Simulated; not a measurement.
## Structures of ZrOs2: which is lowest?

Plane-wave DFT with scalar-relativistic PAW potentials, cutoff 420 eV, Γ-centred meshes chosen by cell and gap, Gaussian smearing with energies taken to zero width. Every cell was relaxed (cell and atoms) in a run of its own, within the symmetry of its start. Functional: PBE.

Relaxed structures (starts from databases or built by putting these elements on another compound's sites):
A. P6/mmm, 3 atoms in the computed cell, a = 4.421 Å, c = 3.030 Å; sites (symmetry × multiplicity) Zr 6/mmm × 1, Os -6m2 × 2; start: built
B. P6_3/mmc, 12 atoms in the computed cell, a = 5.225 Å, c = 8.605 Å; sites (symmetry × multiplicity) Zr 3m. × 4, Os -3m. × 2 + mm2 × 6; start: database
C. I4/mmm, 3 atoms in the computed cell, a = 3.252 Å, c = 9.496 Å; sites (symmetry × multiplicity) Zr 4/mmm × 2, Os 4mm × 4; start: built

Q: Rank them by energy. Could pressure change the order?

A:
| structure | group | E − E(lowest) (meV/atom) | V (Å³/atom) | gap on mesh (eV) |
| --- | --- | --- | --- | --- |
| B | P6_3/mmc | 0.0 | 16.96 | 0.00 |
| A | P6/mmm | 368 | 17.10 | 0.00 |
| C | I4/mmm | 569 | 16.73 | 0.00 |

B is lowest, 368 meV/atom under A. The two lowest differ in volume by under 3 %, too little for a first-order estimate of what pressure does to that pair (other pairs aren't weighed here); with rigid cells even 3 % in favour of the higher one would need about 116 GPa. Other structures may lie lower than all of these, and vibrations aren't counted.

Spin-orbit coupling is left out, which matters for the bands of heavy elements.

Time and hardware: 3 timed runs behind this (PBE cell relaxation; inputs of 3 to 12 atoms) needed 83 s to 10 min of wall time each, on one thread of Arm Neoverse V1. Launch command: `dft run input.yaml --threads 1 --pin off --max-ram 2560MiB --backend cpu --events-out ev --progress --plain --runs-dir out`. The hosts were shared with other jobs. The program was a development build.
